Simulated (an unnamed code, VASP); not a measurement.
# SiC214 in two plane-wave programs, part 2 of 2

Aim: how closely do two programs agree when they are given the same cell, functional and k mesh? The cell is taken from a series of runs on this material, whose earlier steps may have relaxed, scaled, displaced or heated it; both programs get it as it stands.

VASP 6.6.1 and the unnamed code.

So far: Starting point; the unnamed code: single point, PBEsol.

### Step 3. VASP: single point, PBEsol

Level of this step: PBEsol, spin-polarised from a ferromagnetic start; plane waves and PAW (C, Si) (VASP).

The same cell, functional, mesh and smearing now go to VASP, with its own data sets.

Lines of VASP's logs that name or quote its potential files are left out.

Contents of INCAR:

```
SYSTEM = SiC214
PREC = Accurate
ENCUT = 520
EDIFF = 1E-06
NELM = 200
ISMEAR = -1
SIGMA = 0.01
LREAL = Auto
ALGO = Normal
GGA = PS
NELECT = 861
NBANDS = 581
ISPIN = 2
MAGMOM = 0 0 0 0 0 0 0 0 0 0 0 0 0 0 0 -0 0 0 0 0 0 0 0 0 0 0 0 0 0 0 0 0.01 0 0 0.01 0 0 0 0 0 0 0 0 0 0 0 -0 0 0 0 0 0 0 0 0 0 0 0 0 0 0 0 0.01 0 0 0 0.01 0 0 0 0 0 0 0 0 0 0 0 0 0.01 0 0.01 0 0 0 0 0 0 0 0 0 0 0 -0 0 0 0 0 0 0 0 0 0 0 0.05 0 0 0.05 0.05 0.05 0 0.05 0.05 0 0 0 0 0 0 0 0 0 0 0 0 0 0 0 -0 0 0 0 0 0 0.01 0 0 0 0 0 0.01 0 0 0 0 0 0 0 0 0 0 0 0 0 0 0.01 0 0 0 0.01 0 0 0 0 0 0 0 0 0 0 0 0 0 0 0 -0 0 0 0 0 0 0 0.01 0 0 0 0 0.01 0 0 0 0 0 0 0 0 0 0 -0 0 0 0 0 0 0 0 0 0 0 0 0 0 0 0 0.02
LORBIT = 11
LWAVE = .FALSE.
LCHARG = .FALSE.
ISIF = 2
NUPDOWN = 1
LASPH = .TRUE.
GGA_COMPAT = .FALSE.
```

Contents of POSCAR:

```
SiC214
1.0
   10.6614255216      0.0000000000      0.0000000000
    0.0000000000     10.6614255216      0.0000000000
    0.0000000000      0.0000000000     10.6614255216
C Si
214 1
Direct
    0.9998000000      0.9998000000      0.1665600000
    0.0004500000      0.1667600000      0.9995500000
[... 13 atom lines left out ...]
    0.2532800000      0.2532800000      0.5805300000
[... 19 atom lines left out ...]
    0.1663800000      0.5005200000      0.4994800000
    0.0838900000      0.4172900000      0.5827100000
[... 1 atom line left out ...]
    0.2475800000      0.4160700000      0.4128400000
    0.2475800000      0.5871600000      0.5839300000
[... 2 atom lines left out ...]
    0.1691400000      0.3352000000      0.6648000000
[... 3 atom lines left out ...]
    0.2532800000      0.4194700000      0.7467200000
[... 36 atom lines left out ...]
    0.5005200000      0.1663800000      0.4994800000
    0.4172900000      0.0838900000      0.5827100000
    0.4160700000      0.2475800000      0.4128400000
[... 1 atom line left out ...]
    0.5871600000      0.2475800000      0.5839300000
[... 1 atom line left out ...]
    0.3352000000      0.1691400000      0.6648000000
[... 3 atom lines left out ...]
    0.4194700000      0.2532800000      0.7467200000
[... 5 atom lines left out ...]
    0.4993800000      0.4993800000      0.1672300000
    0.4161500000      0.4161500000      0.2497100000
[... 2 atom lines left out ...]
    0.5814700000      0.5814700000      0.2524800000
    0.3330500000      0.3330500000      0.4898800000
    0.3295000000      0.5006000000      0.3309100000
    0.5006000000      0.3295000000      0.3309100000
    0.4065500000      0.5836100000      0.4163900000
    0.5836100000      0.4065500000      0.4163900000
    0.5836100000      0.5836100000      0.5934500000
    0.3352000000      0.3352000000      0.8308600000
    0.3330500000      0.5101200000      0.6669500000
    0.5101200000      0.3330500000      0.6669500000
    0.5005200000      0.5005200000      0.8336200000
    0.4172900000      0.4172900000      0.9161100000
    0.4160700000      0.5871600000      0.7524200000
    0.5871600000      0.4160700000      0.7524200000
[... 9 atom lines left out ...]
    0.3295000000      0.6690900000      0.4994000000
[... 1 atom line left out ...]
    0.4972000000      0.6633800000      0.3366200000
    0.4993800000      0.8327700000      0.5006200000
    0.4161500000      0.7502900000      0.5838500000
[... 1 atom line left out ...]
    0.5814700000      0.7475200000      0.4185300000
[... 1 atom line left out ...]
    0.3331900000      0.6688500000      0.8353200000
[... 1 atom line left out ...]
    0.5006000000      0.6690900000      0.6705000000
[... 37 atom lines left out ...]
    0.6690900000      0.3295000000      0.4994000000
    0.6633800000      0.4972000000      0.3366200000
[... 1 atom line left out ...]
    0.8327700000      0.4993800000      0.5006200000
    0.7502900000      0.4161500000      0.5838500000
    0.7475200000      0.5814700000      0.4185300000
[... 2 atom lines left out ...]
    0.6688500000      0.3331900000      0.8353200000
    0.6690900000      0.5006000000      0.6705000000
[... 14 atom lines left out ...]
    0.6633800000      0.6633800000      0.5028000000
[... 15 atom lines left out ...]
    0.4583300000      0.4583300000      0.5416700000
```

Contents of KPOINTS:

```
Automatic mesh
0
Gamma
1 1 1
0 0 0
```

The projector-augmented-wave data sets are C and Si (PBE family, release 64).

The run is started by

```console
export OMP_NUM_THREADS=3
mpirun -np 1 vasp_gam
```

Numbers of over 12 decimals in the logs are rounded to 6 here.

The log of the run:

```text
[banner, memory and clock lines left out]
running    1 mpi-ranks, on    1 nodes
[...]
Offloading initialized ...    1 GPUs detected
[...]
|                                                                             |
|               ----> ADVICE to this user running VASP <----                  |
|                                                                             |
|     You enforced a specific xc type in the INCAR file but a different       |
|     [... a line on the potential file left out ...]
|     I HOPE YOU KNOW WHAT YOU ARE DOING!                                     |
|                                                                             |

 LDA part: xc-table for (Slater+PW92), standard interpolation
 POSCAR, INCAR and KPOINTS ok, starting setup
[...]
entering main loop
       N       E                     dE             d eps       ncg     rms          rms(c)
DAV:   1     0.605535364926E+04    0.60554E+04   -0.52409E+05  2332   0.154E+03
DAV:   2    -0.152522609151E+04   -0.75806E+04   -0.70928E+04  3054   0.354E+02
DAV:   3    -0.210892417440E+04   -0.58370E+03   -0.57707E+03  2912   0.932E+01
DAV:   4    -0.212290443399E+04   -0.13980E+02   -0.13908E+02  2896   0.156E+01
DAV:   5    -0.212326225139E+04   -0.35782E+00   -0.35688E+00  2920   0.228E+00BRMIX: very serious problems
 the old and the new charge density differ
 old charge density:   860.00000 new  861.00000
    0.594E+01
DAV:   6    -0.206663770057E+04    0.56625E+02   -0.41162E+01  2728   0.788E+00    0.348E+01
DAV:   7    -0.204764006332E+04    0.18998E+02   -0.51120E+01  2744   0.873E+00    0.720E+00
DAV:   8    -0.204762731930E+04    0.12744E-01   -0.23476E+00  2840   0.198E+00    0.187E+00
DAV:   9    -0.204762557008E+04    0.17492E-02   -0.15141E-01  2872   0.561E-01    0.713E-01
[...]
DAV:  14    -0.204762845831E+04   -0.11264E-04   -0.23297E-05  2920   0.797E-03    0.973E-03
DAV:  15    -0.204762845959E+04   -0.12819E-05   -0.35676E-06  2272   0.280E-03    0.339E-03
DAV:  16    -0.204762845988E+04   -0.28510E-06   -0.36039E-07  1744   0.875E-04
   1 F= -.20476285E+04 E0= -.20476215E+04  d E =-.138629E-01  mag=     1.0000
```

OUTCAR, selected parts (step 3):

```text
 magnetization (x)
# of ion       s       p       d       tot
------------------------------------------
    1        0.000   0.001   0.000   0.001
    2        0.000   0.001   0.000   0.001
    3        0.000   0.001   0.000   0.001
    4        0.000   0.001   0.000   0.001
    5        0.000   0.001   0.000   0.001
    6       -0.000   0.000   0.000   0.000
[...]
213        0.000   0.001   0.000   0.001
  214        0.000   0.001   0.000   0.001
  215       -0.003  -0.008   0.000  -0.012
--------------------------------------------------
tot          0.048   0.620   0.000   0.668
```

The run ends at a pressure of 4.24 GPa, with forces up to 0.031 eV/Å.

### Step 4. Comparison

Known differences besides the potentials themselves: VASP starts from the moments at which the unnamed code ended; the cutoff is 420 eV in the unnamed code and 520 eV in VASP (PREC = Accurate, projectors in real space); the unnamed code makes its cores anew for this functional, VASP keeps those of its PBE data sets; site moments are counted in spheres of each program's own size. Total energies have different zeros and are not compared.

The two programs side by side:

```tsv
quantity	unnamed code	VASP	difference
total moment, fixed by the input (μB)	1.00	1.00	0.00
moment on C105 (μB)	0.05	0.07	-0.02
moment on C113 (μB)	0.05	0.07	-0.02
moment on C109 (μB)	0.05	0.07	-0.02
moment on C110 (μB)	0.05	0.07	-0.02
moment on C108 (μB)	0.05	0.07	-0.02
moment on C112 (μB)	0.05	0.07	-0.02
```

The largest component of a force difference here is 26 meV/Å. The cell carries a charge of -1 e against a uniform background, so its pressure also hangs on how the neutralising background is counted, and in a defect's cell a gap may be the spacing between its levels.

### Step 5. Results

| Quantity | Value |
| --- | --- |
| difference in moment on C105 (single point, PBEsol) | -0.015 μB |

The difference in moment on C105 is -0.015 μB (single point, PBEsol). Such differences can come from data sets, numerical settings and the points named under the comparisons, not from the functional's error against experiment.

[Lines on the potential files, build, host, timing and source positions are cut from VASP's logs without a mark.]

[Logs are printed without paths, hosts, clocks, repeated set-up lines and the standing remarks that a program may print on its own settings, such as how far it seeks lower states.]

[Hosts, paths, dates, database ids (printed as entryN), source tags and the programs' standing remarks are cut or masked in the printed files.]

[VASP runs that did not converge can be left out without a line of their own.]
